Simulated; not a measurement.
**Structures of BaC₂: which is lowest?**

Plane-wave DFT with scalar-relativistic PAW potentials, cutoff 500 eV, Γ-centred meshes chosen by cell and gap, Gaussian smearing with energies taken to zero width. Every cell was relaxed (cell and atoms) in a run of its own, within the symmetry of its start. Functional: r2SCAN.

Relaxed structures (starts from databases or built by putting these elements on another compound's sites):
A. Immm, 3 atoms in the computed cell, a = 4.416 Å, b = 5.269 Å, c = 6.100 Å; sites (symmetry × multiplicity) Ba mmm × 2, C m2m × 4; start: built
B. I4/mmm, 3 atoms in the computed cell, a = 4.377 Å, c = 7.243 Å; sites (symmetry × multiplicity) Ba 4/mmm × 2, C 4mm × 4; start: built

Rank them by energy. Could pressure change the order?

| structure | group | E − E(lowest) (meV/atom) | V (Å³/atom) | gap on mesh (eV) |
| --- | --- | --- | --- | --- |
| B | I4/mmm | 0.0 | 23.13 | 1.94 |
| A | Immm | 1.0 | 23.65 | 2.51 |

B and A are level within the 2 meV/atom that separate runs leave open. The two lowest differ in volume by under 3 %, too little for a first-order estimate of what pressure does to that pair (other pairs aren't weighed here). Other structures may lie lower than all of these, and vibrations aren't counted.

Spin-orbit coupling is left out, which matters for the bands of heavy elements.

Timing: of two timed runs behind this (r2SCAN cell relaxation; inputs of 3 atoms), the shorter took 28 s of wall time and the longer 57 s, on one thread of Arm Neoverse V2 (where recorded). Launch command of the longer: `dft run input.yaml --threads 1 --pin off --max-ram 2560MiB --backend cpu --events-out ev --progress --plain --runs-dir out`. Some hosts were shared, and the program was a development build.
